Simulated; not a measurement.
**Notes on MgTiO$_{3}$**

```
Mg Ti O
1.0
     2.50838    1.44821    4.59787
    -2.50838    1.44821    4.59787
     0.00000   -2.89643    4.59787
Mg Ti O
2 2 6
Cartesian
  0.0000 0.0000 4.9638
  0.0000 0.0000 8.8298
  0.0000 0.0000 2.0125
  0.0000 0.0000 11.7811
  -0.9610 1.5412 7.9877
  -0.8543 -1.6029 7.9877
  1.8152 0.0616 7.9877
  0.9610 -1.5412 5.8060
  0.8543 1.6029 5.8060
  -1.8152 -0.0616 5.8060
```

Level: r2SCAN, with U = 6.1 eV and J = 0.48 eV on Ti d (all-electron-ortho-atomic projectors), no spin polarisation; 500 eV; 6×6×6 Γ-centred mesh; methfessel-paxton occupations (width 0.0435 eV); the program, fixed geometry.

(1) What does the stress say?

(2) What do density and ELF say about some of the short contacts?

(3) What is the band gap?

(4) Give the Bader charges.

(5) What is the character of the valence top and the conduction bottom?

(6) Which atom feels the largest force, and which way?

Origin: a database entry at a rescaled volume.

Answers

(1) The pressure is 9.6 GPa (compression positive), so with the atoms held at these fractions the cell would first expand; the forces are large, so a full relaxation may end otherwise. The principal stresses 6.6, 11.2, 11.2 GPa differ, so its shape would change too.

(2) Ti–O at 1.85 Å: least valence density 0.96 e/Å³ and ELF 0.26 there. Mg–O at 2.00 Å: least valence density 0.32 e/Å³ and ELF 0.07 there, a closed-shell (ionic or weak) contact. These are pseudo-fields; inside the PAW spheres they differ from the all-electron ones.

(3) The gap is 4.89 eV, indirect (the least direct gap found is 4.93 eV).

(4) Bader charges in e: Mg +1.76, Ti +2.48, O -1.41. In the mean Ti gives up most and O takes most.

(5) Within 0.7 eV of the edges, the states project mainly on O p (95 %) below the gap and on Ti d (84 %) above it.

(6) The largest is on O7 (and as large on other atoms): 0.98 eV/Å, components (-0.25, 0.77, 0.55). It makes 170° with the line to a nearest neighbour, Ti4 at 1.85 Å, pointing away from it.

The run behind this (10 atoms in its input) took 2.4 min of wall time on one thread (processor not recorded). The program was a development build.
